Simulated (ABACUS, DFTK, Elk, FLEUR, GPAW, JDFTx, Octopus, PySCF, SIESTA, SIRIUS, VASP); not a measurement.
## PbSe: programs and potentials compared

```
CELL_PARAMETERS angstrom
0.00000 3.06065 3.06065
3.06065 0.00000 3.06065
3.06065 3.06065 0.00000
ATOMIC_POSITIONS crystal
Pb 0.00000 0.00000 0.00000
Se 0.50000 0.50000 0.50000
```

Alike in all runs: functional PBEsol; k mesh 8 × 8 × 8; occupations fermi-dirac, width 0.05 eV; no spin polarisation; no spin-orbit coupling. Pressure is positive in compression and, in plane waves, holds the error of the finite cutoff.

| program and potentials | plane-wave cutoff (eV) | notes | band gap (eV) | pressure (GPa) |
| --- | --- | --- | --- | --- |
| SIRIUS, all-electron FP-LAPW, apw+lo standard | - | - | 0.20 | - |
| DFTK, PseudoDojo SR PBEsol 0.4.1 standard (PBEsol) | 1170 | 15 valence electrons an atom on average | 0.21 | -0.49 |
| JDFTx, PseudoDojo-SR-PBEsol-0.4.1-standard with smoothed tails | 1170 | 15 valence electrons an atom on average | 0.21 | -0.49 |
| ABACUS, PseudoDojo NC SR 0.4.1 PBEsol standard, plane waves | 1184 | 15 valence electrons an atom on average | ? | ? |
| Elk, all-electron APW+lo, large basis | - | - | 0.20 | - |
| FLEUR, all-electron, FLAPW | - | - | 0.20 | - |
| VASP, PBE PAW files Pb_d, Se, 520 eV | 520 | potentials made for PBE; 10 valence electrons an atom on average | 0.20 | -0.51 |
| Octopus, pseudodojo_pbesol (PseudoDojo 0.4, PBEsol) | - | 15 valence electrons an atom on average | 0.21 | - |
| SIESTA, files PseudoDojo sr-pbesol-0.4.1-standard, DZP (energy shift 0.003 Ry; two zetas on semicore shells) | - | atomic basis; 15 valence electrons an atom on average | 0.29 | 0.90 |
| SIRIUS, PseudoDojo 0.4.1 PBEsol standard (scalar relativistic) | 1177 | 15 valence electrons an atom on average | 0.21 | -0.49 |
| PySCF, DZVP-MOLOPT-SR/GTH-PBE (potentials made for PBE) | - | atomic basis; potentials made for PBE; 5 valence electrons an atom on average | 0.21 | - |
| GPAW, PAW data sets generated for this functional | 600 | 10 valence electrons an atom on average | 0.16 | -0.72 |

Estimate from the other rows what the run with ABACUS, PseudoDojo NC SR 0.4.1 PBEsol standard, plane waves gave.

Band gap 0.21 eV; pressure -0.50 GPa. The other rows, which needn't bracket it: band gap 0.16 to 0.29; pressure -0.72 to 0.90.

Run times (inputs of 2 atoms): PySCF, 84 s on 2 threads. The hosts were shared with other jobs.
